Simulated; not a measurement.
FeB2 under changes of volume

One of the cells (8.123 Å³/atom); the others are scaled copies at fixed shape and fractional positions:

```xyz
3
Lattice="3.0450 0.0000 0.0000 -1.5225 2.6370 0.0000 0.0000 0.0000 3.0350" Properties=species:S:1:pos:R:3 pbc="T T T"
Fe    0.0000    0.0000    0.0000
B     1.5225    0.8790    1.5175
B     0.0000    1.7580    1.5175
```

- Program: an electronic-structure code
- Functional: PBE
- Potentials or basis: built-in PAW
- Cutoff: 420 eV (not typed: the program's choice for these potentials)
- k mesh: 10 × 10 × 9
- Occupations: fermi-dirac, width 0.05 eV
- Spin: collinear spin, ferromagnetic start
- Starting moments: [3.0, 0.0, 0.0] μB

```csv
volume (Å³/atom),energy over the lowest point (meV/atom),pressure (GPa),moment (μB per cell)
7.636,0.00,-5.2,1.40
7.799,5.13,-6.4,1.91
7.961,12.98,-9.4,2.11
8.123,23.20,-11.6,2.33
8.286,35.95,-14.4,2.45
8.448,51.73,-17.2,2.54
8.611,?,?,?
```

Problem. What does the run at 8.611 Å³/atom give?

Solution. Energy over the lowest point 70.46 meV/atom; pressure -19.9 GPa; moment 2.60 μB per cell.

Worked out: A Birch-Murnaghan fit of order 3 (a polynomial in V^(-2/3)) to the other rows has no minimum within the range. It gives 70.15 meV/atom at 8.611 Å³/atom, against the run's 70.46, and -dE/dV = -19.5 GPa, against -19.9. A parabola through the other rows of the moment, of slope -0.537 μB per Å³/atom there, extrapolates to 2.47 μB, against the run's 2.60.

Energies are extrapolated to zero smearing.

Caveats: a cell with one magnetic atom can't hold antiferromagnetic order, which such compounds often take.

Cost: 7 timed runs behind this (PBE single point; inputs of 3 atoms) needed 3.7 to 4.9 s of wall time each (median 4.1 s), on one thread of Intel Xeon at 2.3 GHz. Launch command: `dft run input.yaml --threads 1 --pin off --max-ram 3584MiB --backend cpu --events-out ev --progress --plain --runs-dir out`. The hosts were shared with other jobs. The program was a development build.
